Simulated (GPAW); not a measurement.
CdTe:

```
CELL_PARAMETERS angstrom
0.00000 3.20500 3.20500
3.20500 0.00000 3.20500
3.20500 3.20500 0.00000
ATOMIC_POSITIONS crystal
Te 0.75000 0.75000 0.75000
Cd 0.00000 0.00000 0.00000
```

| Item | Value |
| --- | --- |
| Program | GPAW 26.7.0 |
| Task | relaxation of cell and atoms |
| Functional | revPBE |
| Dispersion | D4 |
| Potentials or basis | the program's PAW data sets (release 1.2.1) made for this functional |
| Cutoff | 600 eV |
| Basis | pw |
| k mesh | 7 × 7 × 7 |
| Occupations | fermi-dirac, width 0.05 eV |
| Spin | no spin polarisation |

At the start: pressure 1.7 GPa; volume 32.92 Å³/atom.

**Question.** Where does the relaxation end?

**Answer.** Over 3 steps the energy falls by 6.7 meV/atom and the volume is 34.16 Å³/atom (+3.8 %); space group F-43m (No. 216, to 0.05 Å).

The path:
```
step  energy change (eV)  largest force (eV/Å)  pressure (GPa)  volume (Å³)
   1              0.0000                0.0000            1.69        65.84
   2             -0.0047                0.0000            1.34        66.34
   3             -0.0133                0.0000            0.07        68.32
```

Final structure:
```
Te Cd
1.0
     0.00000    3.24464    3.24464
     3.24464    0.00000    3.24464
     3.24464    3.24464    0.00000
Te Cd
1 1
Direct
  0.75000 0.75000 0.75000
  0.00000 0.00000 0.00000
```

Caveat: the real-space grid changes only in steps as the cell moves.

The revPBE+D4 cell relaxation behind this (2 atoms in its input) needed 74 s (wall time) on one thread of Arm Neoverse V2. The host was shared, so the time is rough.
